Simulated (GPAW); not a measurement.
## ErAg in GPAW: convergence with bands over the usual count

ErAg:

```
CELL_PARAMETERS angstrom
3.57400 0.00000 0.00000
0.00000 3.57400 0.00000
0.00000 0.00000 3.57400
ATOMIC_POSITIONS crystal
Er 0.50000 0.50000 0.50000
Ag 0.00000 0.00000 0.00000
```

* Program: GPAW 26.7.0
* Task: convergence study
* Functional: PBE
* Potentials or basis: GPAW PAW data sets (gpaw-data 1.2.1)
* Cutoff: 800 eV
* Basis: pw
* k mesh: 5 × 5 × 5
* Occupations: fermi-dirac, width 0.05 eV
* Spin: collinear spin, ferromagnetic start
* Starting moments: [3.0, 0.0] μB

These are the settings of the first run; the series varies bands over the usual count, with any setting tied to it.

Hardware: 1 thread of Intel(R) Xeon(R) Platinum 8488C (Sapphire Rapids) (shared host).

| bands over the usual count | energy less the tightest run, at zero smearing (meV/atom) | SCF cycles | CPU time (s) | peak memory (GiB) |
| --- | --- | --- | --- | --- |
| 0.72 | 0.00 | 21 | 32 | 0.21 |
| 0.8 | 0.00 | 21 | 37 | 0.21 |
| 0.9 | 0.00 | 23 | 48 | 0.22 |
| 1 | 0.00 | 20 | 41 | 0.22 |
| 1.3 | 0.00 | 20 | 48 | 0.23 |
| 1.7 | 0.00 | 22 | 70 | 0.24 |
| 2.5 | 0.00 | 23 | 110 | 0.26 |

Against the tightest run, the energy stays within 1 meV/atom from 0.72 on. The tightest run that finished is the yardstick and may itself not be fully converged.

Caveat, for the tightest run too: the k mesh is coarse; one-centre terms of the f shell are cut off; the magnetic or orbital state may not be the lowest. The state reached can hang on the start; a lower one may exist.
